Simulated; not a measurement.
# What moves the field gradients of B2W?

Cell of run 1: a computed structure from the Materials Project (it need not be an observed phase), atoms as given.

Space group P6_3/mmc (No. 194); a = 3.0152, c = 13.9567 Å, γ = 120.00°.

| site | Wyckoff | site symmetry | x | y | z |
| --- | --- | --- | --- | --- | --- |
| B1 | 4f | 3m. | 0.3333 | 0.6667 | 0.5233 |
| B3 | 2b | -6m2 | 0.0000 | 0.0000 | 0.2500 |
| B5 | 2d | -6m2 | 0.6667 | 0.3333 | 0.2500 |
| W | 4f | 3m. | 0.3333 | 0.6667 | 0.1356 |

One atom of each set is listed.

All runs are DFT with the program (plane waves and PAW, scalar-relativistic unless spin–orbit coupling is named, Γ-centred meshes, Fermi–Dirac smearing where given) in this cell.

Run 1: PBE, gradients read without the response of the cores, atoms as given; 420 eV, 13×13×3 k-points, smearing 0.05 eV.
Run 2: r2SCAN, gradients read without the response of the cores, atoms as given; 500 eV, 13×13×3 k-points, smearing 0.05 eV.
Run 3: PBE with spin–orbit coupling, gradients read without the response of the cores, atoms as given; 420 eV, 13×13×3 k-points, smearing 0.05 eV.

```
run   B1 V_zz (η)  B5 V_zz (η)     W V_zz (η)
  1  -0.74 (0.00)  0.16 (0.00)  -10.76 (0.00)
  2  -0.75 (0.00)  0.16 (0.00)  -10.88 (0.00)
  3             ?            ?              ?
```

V_zz in 10²¹ V/m²; 3 of the 4 sets of like atoms are followed.

**Question.** Estimate the row of run 3.

**Answer.** B1: -0.71 (0.00); B5: 0.16 (0.00); W: -10.58 (0.00). It lies nearest to run 1, from whose tensors on these sites it differs by 0.18 at most (largest principal value of the difference, on W). Taken one at a time, spin–orbit coupling moves the tensors on these sites by up to 0.18 (largest principal value of the change, on W), the functional (r2SCAN with its higher cutoff) by 0.12 (W). Without a gap such differences can lie within the error of the k-mesh, so this order isn't firm.

In runs 1, 2, 3 there is no gap above 0.1 eV, so the gradients can move by 10 % or more with the k-mesh.

Timing: 3 timed runs behind this (inputs of 12 atoms) took 14 s to 2.2 min of wall time each, on one thread of Intel Xeon Platinum 8488C (Sapphire Rapids). Launch command: `dft run input.yaml --threads 1 --pin off --max-ram 3072MiB --backend cpu --events-out ev --progress --plain --runs-dir out`. The hosts were shared with other jobs. The program was a development build.
